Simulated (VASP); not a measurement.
Runs of VASP 6.6.1 on NbRu. The structure is tetragonal, space group P4/mmm (No. 123). Conventional cell: a = 3.000 Å, b = 3.000 Å, c = 3.380 Å, α = 90.00°, β = 90.00°, γ = 90.00°. Around Ru (site symmetry 4/mmm) lie 8 Nb at 2.71 Å and 4 Ru at 3.00 Å. Nb (site symmetry 4/mmm) is surrounded by 8 Ru at 2.71 Å and 4 Nb at 3.00 Å. 

| level | cell | target pressure | other keys | gap on the mesh (eV) | pressure (GPa) | relaxed volume (Å³/atom) |
| --- | --- | --- | --- | --- | --- | --- |
| r2SCAN+D3(BJ) | relaxed | - | - | none | 0.0 | 15.59 |
| r2SCAN+D4 | relaxed | - | - | none | 0.0 | (a) |
| r2SCAN+rVV10 | relaxed | - | - | none | 0.0 | 15.70 |
| r2SCAN | relaxed to 10 GPa | 10 GPa | PSTRESS = 100 | none | 10.0 | - |

Alike in all rows: task relaxation of cell and atoms; potentials or basis VASP PAW PBE potentials, release 64 (Ru_pv, Nb_sv); no spin polarisation; k mesh 9 × 9 × 8; cutoff (eV) 600; smearing fermi-dirac 0.05 eV.

Estimate the missing entries.

(a) 15.72.

Caveats: the PAW data sets were made with another functional, which shifts forces and pressure a little; pairwise dispersion overbinds metals, which lowers pressure and volume (some runs); the cell is relaxed towards a set pressure, so the enthalpy falls and the energy may rise (some runs).

A k mesh can miss the band edges, and the runs leave out spin-orbit coupling on Nb, Ru.

A gap of «none» marks a metal or a gap under the smearing width.

Run times: 4 timed runs behind this (inputs of 2 atoms) took 5.1 to 10 min of wall time each, on one MPI rank of Intel Xeon Platinum 8488C (Sapphire Rapids). Of these: r2SCAN cell relaxation, 5.1 min; r2SCAN+D4 cell relaxation, 9 min; r2SCAN+D3(BJ) cell relaxation, 9 min. Launch command: `mpirun -np 1 vasp_std > vasp.out`. This isn't a like-for-like benchmark. The hosts were shared, so the times are rough.
